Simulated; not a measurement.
Input of a run:

Contents of input:

```
crystal:
  lattice:
    - [0.0, 3.265142, 3.265142]
    - [3.265142, 0.0, 3.265142]
    - [3.265142, 3.265142, 0.0]
  atoms:
    - { symbol: Sn, position: [0.0, 0.0, 0.0] }
    - { symbol: S, position: [0.25, 0.25, 0.25] }
hamiltonian:
  xc: pbe0
  pseudopotentials: { kind: paw }
kpoints:
  mp_grid: { grid: [4, 4, 4] }
scf:
  occupations: { method: fermi_dirac, width: 0.05 }
output:
  forces: true
  stress: true
  eigenvalues: true
relax:
  f_tol: 0.01
  max_steps: 40
  cell: { stress_tol: 0.05 }
```

Predict the relaxed cell.

a = 4.588 Å, b = 4.588 Å, c = 4.588 Å, α = 60.00°, β = 60.00°, γ = 60.00°.

Predict the band gap on the k mesh.

1.11 eV, indirect (least direct gap 1.79 eV).

Estimate the relaxed volume.

34.15 Å³/atom.

What does it give for the space group after relaxing (to 0.05 Å)?

F-43m (No. 216).

The path:
```tsv
step	energy change (eV)	largest force (eV/Å)	volume (Å³)
1	0.0000	0.0000	69.62
2	-0.0030	0.0000	67.84
3	-0.0032	0.0000	68.29
4	-0.0031	0.0000	68.29
```

Caveat: the plane-wave basis is chosen anew once the cell has moved, so the energies of steps on either side of that aren't comparable; spin-orbit coupling is left out, which moves the levels of the heavy elements; the PAW data sets come from PBE, with cores solved anew for the run's functional, which leaves a small shift of forces and pressure. A k mesh can miss the band edges.

The PBE0 cell relaxation behind this (2 atoms in its input) needed 42 s (wall time) on one NVIDIA H100 GPU, with 2 threads of AMD EPYC 7R13 (Zen 3). The host was shared, so the time is rough. The program was a development build.
